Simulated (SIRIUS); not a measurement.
## CuO (Tenorite): single point with PBE

The system is CuO (Tenorite).

```
Cu O
1.0
     2.34465   -1.71340    0.00000
     2.34465    1.71340    0.00000
    -0.86055    0.00000    5.05944
Cu O
2 2
Direct
  0.48211 0.99927 0.50457
  0.01813 0.51322 0.01096
  0.39956 0.55404 0.71404
  0.59684 0.38263 0.21630
```

The cell isn't the ideal one: atoms moved at random.

| Property | Result |
| --- | --- |
| Program | SIRIUS 7.12.0 |
| Task | single point |
| Functional | PBE |
| Potentials or basis | all-electron FP-LAPW |
| Cutoff | 404 eV |
| Basis | apw+lo standard |
| k mesh | 5 × 5 × 2 |
| Occupations | fermi-dirac, width 0.05 eV |
| Spin | no spin polarisation |
| Muffin tin radii | Cu 1.98, O 1.32 bohr |
| Basis cutoff (gk_cutoff) | 5.45 1/bohr |
| Cutoff of density and potential (pw_cutoff) | 28 1/bohr |
| lmax of the basis | 12 |
| lmax of density and potential | 8 |
| Valence relativity | iora |
| Core states | Cu 1s2s2p, O 1s |
| Local orbitals (radial functions) | Cu 13, O 10 |
| Reference energy of the basis | 0.25 Ha |
| Smallest sphere radius times basis cutoff | 7.19 |
| Start of the SCF | LDA density |

The largest force is 2.473 eV/Å. The band gap on the k mesh is none (metal or under the smearing width). The all electrons inside the program's atomic spheres are Cu 27.29, 27.28; O 6.17, 6.16 (radii Cu 1.98, O 1.32 bohr).

Forces on the atoms (eV/Å):
```
Cu  -0.411 -1.252 -2.093
Cu  -0.426  0.668 -2.051
O    0.642  0.542  2.238
O    0.200  0.042  1.910
```

Levels at points of the mesh, in eV from the Fermi level:
```tsv
k point	band 22	band 23	band 24	band 25	band 26	band 27	band 28	band 29
(0.00, 0.00, 0.00)	-1.71	-1.51	-1.45	0.32	1.01	1.72	6.10	8.12
(0.00, 0.00, 0.50)	-1.93	-1.35	-1.22	0.40	0.50	3.89	4.08	11.40
```

Wall time 12 min on 1 thread of Intel(R) Xeon(R) Platinum 8175M CPU @ 2.50GHz (Skylake/Cascade Lake), with other jobs on the host, peak memory 1 GiB.

Caveat: the k mesh is coarse (spacing up to 0.62 Å⁻¹), so the values aren't converged; the run has no spin polarisation; semilocal functionals often make such compounds metallic where correlation or magnetic order opens a gap, which also shifts bond lengths.
